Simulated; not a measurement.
MnPt:

```
Pt Mn
1.0
     2.83000    0.00000    0.00000
     0.00000    2.83000    0.00000
     0.00000    0.00000    3.66000
Pt Mn
1 1
Direct
  0.50000 0.50000 0.50000
  0.00000 0.00000 0.00000
```

Base run:

* Program: an electronic-structure code
* Functional: PBEsol
* Potentials or basis: built-in PAW
* Cutoff: 420 eV
* Density cutoff: 1680 eV
* k mesh: 7 × 7 × 5
* Occupations: fermi-dirac, width 0.05 eV
* Spin: non-collinear spin, ferromagnetic start, spin-orbit coupling
* Starting moments: [[0.0, 0.0, 0.0], [4.0, 0.0, 0.0]] μB

Its results: band gap on the k mesh none (metal or under the smearing width); pressure -5.2 GPa; net moment 4.07 μB per cell.

**Question.** The run is repeated on the same cell with these changes: functional from PBEsol to LDA. What comes out?

**Answer.** Band gap on the k mesh none (metal or under the smearing width); pressure -12.1 GPa; net moment 3.97 μB per cell.

LDA binds more tightly than PBEsol, so the same cell stands under less pressure.

Caveats: the PAW data sets come from PBE, with cores solved anew for the run's functional, which leaves a small shift of forces and pressure.

Not every run made on this cell is shown here.

Wall-clock times with 2 atoms in the input: PBEsol band structure with spin-orbit coupling, 19 s on 2 threads of Intel Xeon Platinum 8488C (Sapphire Rapids); LDA band structure with spin-orbit coupling, 56 s on one thread of Intel Xeon at 2.3 GHz. Each time covers all that its run computed. The hosts were shared, so the times are rough. The program was a development build.
